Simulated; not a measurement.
All cells below were computed with r2SCAN (plane-wave PAW, no spin polarisation, atoms fixed as given).

Problem. Rank them by formation energy per atom at these unrelaxed geometries, against the elements' usual phases, most negative first.
A.
RbTiCl3 (500 eV, 6×6×6 mesh on the cell that ran, as a rule the primitive one, fermi-dirac 0.1 eV)
```cif
data_structure
_symmetry_space_group_name_H-M 'P6_3/mmc'
_symmetry_Int_Tables_number 194
_cell_length_a 7.2593
_cell_length_b 7.2593
_cell_length_c 6.0276
_cell_angle_alpha 90.000
_cell_angle_beta 90.000
_cell_angle_gamma 120.000
_cell_volume 275.08
loop_
_atom_site_label
_atom_site_type_symbol
_atom_site_symmetry_multiplicity
_atom_site_Wyckoff_symbol
_atom_site_fract_x
_atom_site_fract_y
_atom_site_fract_z
_atom_site_occupancy
Cl1 Cl 6 h 0.16300 0.32600 0.25000 1
Ti1 Ti 2 a 0.00000 0.00000 0.00000 1
Rb1 Rb 2 d 0.33333 0.66667 0.75000 1
```
B.
ZrMo2 (500 eV, 8×8×8 mesh on the cell that ran, as a rule the primitive one, fermi-dirac 0.1 eV)
Space group Fd-3m:1 (No. 227). a = 7.583 Å, b = 7.583 Å, c = 7.583 Å, α = 90.00°, β = 90.00°, γ = 90.00°
```
atom  site  symmetry       x       y       z
  Zr    8b      -43m  0.0000  0.0000  0.5000
  Mo   16c      .-3m  0.1250  0.1250  0.1250
```
C.
ZrGeS (500 eV, 7×7×3 mesh on the cell that ran, as a rule the primitive one, fermi-dirac 0.0102 eV)
Space group P4/nmm:1 (No. 129). a = 3.648 Å, b = 3.648 Å, c = 8.293 Å, α = 90.00°, β = 90.00°, γ = 90.00°
```tsv
atom	site	symmetry	x	y	z
Ge	2a	-4m2	0.0000	0.0000	0.0000
S	2c	4mm	0.0000	0.5000	0.6220
Zr	2c	4mm	0.0000	0.5000	0.2710
```

Solution. A (-1.88 eV), C (-1.30 eV), B (-0.14 eV).

Origins: ZrGeS, a known structure type with other elements, at an estimated volume; ZrMo2, a database entry at a rescaled volume; RbTiCl3, a known structure type with other elements, at an estimated volume. Caveats for one or more cells: many states at the Fermi level without spin polarisation, so a magnetic state may lie lower; correlation that this level lacks may open a gap in such a compound.

Cost: 3 timed runs behind this (inputs of 6 to 10 atoms) took 59 s to 2.8 min of wall time each, on one thread (processor not recorded). The program was a development build.
